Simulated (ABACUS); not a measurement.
Se: equation of state with PBE

Se:

```xyz
3
Lattice="4.3552 0.0000 0.0000 -2.1776 3.7717 0.0000 0.0000 0.0000 4.9494" Properties=species:S:1:pos:R:3 pbc="T T T"
Se    1.7050    2.9532    2.4747
Se   -0.4725    0.8185    4.1245
Se    0.9451    0.0000    0.8249
```

```
Program             : ABACUS 3.10.1
Task                : equation of state
Functional          : PBE
Potentials or basis : PseudoDojo NC SR 0.4.1 PBE standard
Cutoff              : 1361 eV
Density cutoff      : 5442 eV
Basis               : TZDP LCAO (the cutoffs set its grid)
k mesh              : 7 × 7 × 6
Occupations         : fermi-dirac, width 0.05 eV
Spin                : no spin polarisation
```

```
Equilibrium volume                        : 30.22 Å³/atom (rough: see the caveat)
Bulk modulus at fixed shape and positions : 46 GPa (rough)
```

Energy against volume, from the lowest point:
```
volume (Å³/atom)  energy (meV/atom)
          25.474             134.67
          26.016              98.72
          26.558              69.02
          27.100              44.71
          27.642              25.46
          28.184              10.73
          28.726               0.00
```

All runs of the series together: 43 s on 4 threads of Intel(R) Xeon(R) Platinum 8488C (Sapphire Rapids) (shared host).

Caveat: the atomic orbitals were generated for these runs and aren't a published set; the minimum lies near or beyond the end of the volumes run; the cell was scaled at fixed shape and fractional positions, which overstates the stiffness of a crystal with free parameters, most of all of layers and chains; the basis of atomic orbitals isn't converged, which shifts pressures, moduli and gaps.
